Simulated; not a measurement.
## YBrO under changes of volume

One of the cells (21.251 Å³/atom); the others are scaled copies at fixed shape and fractional positions:

```
CELL_PARAMETERS angstrom
3.84087 0.00000 0.00000
0.00000 3.84087 0.00000
0.00000 0.00000 8.64318
ATOMIC_POSITIONS crystal
Y 0.50000 0.00000 0.86981
Y 0.00000 0.50000 0.13019
Br 0.50000 0.00000 0.32122
Br 0.00000 0.50000 0.67878
O 0.50000 0.50000 0.00000
O 0.00000 0.00000 0.00000
```

The cell comes from a database or a generator and needn't be the stable form of this composition.

- Program: an electronic-structure code
- Functional: PBE
- Potentials or basis: built-in PAW
- Cutoff: 420 eV (not typed: the program's choice for these potentials)
- k mesh: 7 × 7 × 3
- Occupations: fermi-dirac, width 0.05 eV
- Spin: no spin polarisation

```tsv
volume (Å³/atom)	energy over the lowest point (meV/atom)	pressure (GPa)	gap on the mesh (eV)	largest force (eV/Å)
19.976	34.44	7.4	4.65	0.967
20.401	17.84	5.1	4.61	0.646
20.826	?	?	?	?
21.251	1.15	1.3	4.53	0.084
21.676	0.00	-0.4	4.50	0.182
22.101	3.03	-1.9	4.43	0.419
22.526	9.78	-3.2	4.35	0.639
```

Question: What does the run at 20.826 Å³/atom give?

Answer: Energy over the lowest point 6.95 meV/atom; pressure 3.1 GPa; gap on the mesh 4.57 eV; largest force 0.349 eV/Å.

Worked out: A Birch-Murnaghan fit of order 3 (a polynomial in V^(-2/3)) to the other rows has its minimum at 21.58 Å³/atom with B0 = V·E''(V) = 82 GPa and B' = 4.3 at fixed shape and positions, which overstates the stiffness. It gives 6.93 meV/atom at 20.826 Å³/atom, against the run's 6.95, and -dE/dV = 3.1 GPa, against 3.1. A parabola through the other rows of the gap, of slope -1.94 eV per unit of ln V (its deformation potential) there, gives 4.58 eV, against the run's 4.57.

Energies are extrapolated to zero smearing.

Caveats: odd divisions of the mesh miss points on the zone boundary, where band edges often lie, so the gap on the mesh can be too wide; this functional lacks dispersion, which binds the layers, so the pressure and a relaxed spacing across them are unreliable.

A mesh can miss the band edges. Spin-orbit coupling on Br, Y is left out.

Time and hardware: 7 timed runs behind this (PBE single point; inputs of 6 atoms) took 2.4 to 3.2 s of wall time each (median 3 s), on 2 threads of Arm Neoverse V1. Launch command: `dft run input.yaml --threads 2 --pin off --max-ram 5120MiB --backend cpu --events-out ev --progress --plain --runs-dir out`. The hosts were shared, so the times are rough. The program was a development build.
